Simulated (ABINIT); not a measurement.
Here is an ABINIT 10.8.3 (patched build) calculation.

File run.abi:

```
ndtset 7
getwfk -1
scalecart1 3*0.9795861087
scalecart2 3*0.9864848297
scalecart3 3*0.9932883884
scalecart4 3*1.0000000000
scalecart5 3*1.0066227096
scalecart6 3*1.0131594038
scalecart7 3*1.0196128224

pp_dirpath "./"
pseudos "Pd.GGA_PBE-JTH.xml, Mn.GGA_PBE-JTH.xml"

acell 5.8772846145 5.8772846145 5.8772846145
rprim
     1.0000000000     0.0000000000     0.0000000000
     0.0000000000     1.0000000000     0.0000000000
     0.0000000000     0.0000000000     1.0000000000
ntypat 2
znucl 46 25
natom 2
typat 1 2
xred
     0.5000000000     0.5000000000     0.5000000000
     0.0000000000     0.0000000000     0.0000000000

ecut 26.0
pawecutdg 48.0
pawxcdev 0

kptopt 1
ngkpt 5 5 5
nshiftk 1
shiftk 0.0 0.0 0.0

ixc -116133

nband 22
occopt 3
tsmear 0.05 eV

nsppol 2
spinat
     0.0000000000     0.0000000000     0.0000000000
     0.0000000000     0.0000000000     4.0000000000

nstep 100
tolvrs 1.0e-9

iomode 3
prtwf 1
prtden 0
prteig 0
prtebands 0
enunit 2
prtvol 2
```

Potentials or basis: JTH PAW PBE v2.0.

Run with:

```bash
$ abinit run.abi > log 2>&1
```

Question: What does it give for the bulk modulus?

Answer: 162 GPa.

Question: Predict the equilibrium volume.

Answer: 14.46 Å³/atom.

Energy against volume, from the lowest point:
| volume (Å³/atom) | energy (meV/atom) |
| --- | --- |
| 14.139 | 3.86 |
| 14.440 | 0.00 |
| 14.741 | 2.60 |
| 15.042 | 10.75 |
| 15.343 | 23.69 |
| 15.644 | 40.64 |
| 15.944 | 61.31 |

Caveat: the k mesh is coarse (spacing up to 0.40 Å⁻¹), so the values aren't converged; pressures at fixed basis lie under the slope of the energies; the PAW data sets were made with another functional, which shifts forces and pressure a little.

Timing: the PBEsol equation of state behind this (2 atoms in its input) took 5.5 min of wall time on one thread of Arm Neoverse V2. The host was shared with other jobs.
